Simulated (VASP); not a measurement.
# Optical spectrum of independent particles: which plane-wave cutoff (eV) is enough?

VASP 6.6.1, optical spectrum of independent particles with LDA. Wanted: ε at zero frequency, electronic within 1 %; spectrum (imaginary part of ε) within 10 %.

How a row was found: one setting at a time is tightened, the rest of the input stays as it is, and the loosest value from which all tighter runs agree with the tightest within half of the tolerance is taken.

Compounds with C, N, O or F here need 360 to 470 eV, materials without C, N, O and F 220 to 450 eV (ε at zero frequency, electronic); the medians are 405 and 245 eV.

| Material | ε at zero frequency, electronic: plane-wave cutoff (eV) | Spectrum (imaginary part of ε): plane-wave cutoff (eV) |
|---|---|---|
| PbTe (Fm-3m) | 220 | 180 |
| MoS₂ (P6_3/mmc) | 240 | 200 |
| CdS (F-43m) | 250 | 250 |
| SnO (P4/nmm) | 360 | 300 |
| HfO₂ (Fm-3m) | 360 | 360 |
| TiO₂ (P4_2/mnm) | 450 | 360 |
| LiCl (Fm-3m) | 450 | 450 |
| GaN (F-43m) | 470 | 470 |

Timing: 8 timed runs behind this (LDA relaxation; inputs of 2 to 6 atoms) took 7.4 to 17 min of wall time each (median 10 min), on 4 MPI ranks of various AMD EPYC and Intel Xeon processors. Launch command: `mpirun -np 4 vasp_std > vasp.out`. The hosts were shared with other jobs.
